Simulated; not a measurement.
**Na2S: the effect of functional**

Na2S:

```
CELL_PARAMETERS angstrom
0.00000 3.33770 3.33770
3.33770 0.00000 3.33770
3.33770 3.33770 0.00000
ATOMIC_POSITIONS crystal
S 0.00000 0.00000 0.00000
Na 0.75000 0.75000 0.75000
Na 0.25000 0.25000 0.25000
```

The cell isn't the ideal one: volume scaled by 1.06.

Alike in all runs:

- Program: an electronic-structure code
- Task: single point
- Potentials or basis: all-electron LAPW, scalar-relativistic
- Basis error allowed: 0.002 eV/atom
- k mesh: 7 × 7 × 7
- Occupations: fermi-dirac, width 0.05 eV
- Spin: no spin polarisation

```csv
functional,cutoff,gap on the mesh (eV),pressure (GPa)
LDA,138 eV (chosen from the basis error),2.06,-3.4
PBEsol,137 eV (chosen from the basis error),2.18,-2.0
r2SCAN,138 eV (chosen from the basis error),?,?
```

What does the run with functional r2SCAN give?

gap on the mesh 2.84 eV; pressure -2.0 GPa.

Wall times with 3 atoms in the input: LDA single point, 1.8 s; PBEsol single point, 1.8 s; r2SCAN single point, 2.5 s. They ran on 2 threads of Arm Neoverse V1. This isn't a like-for-like benchmark. The hosts were shared with other jobs. The program was a development build.
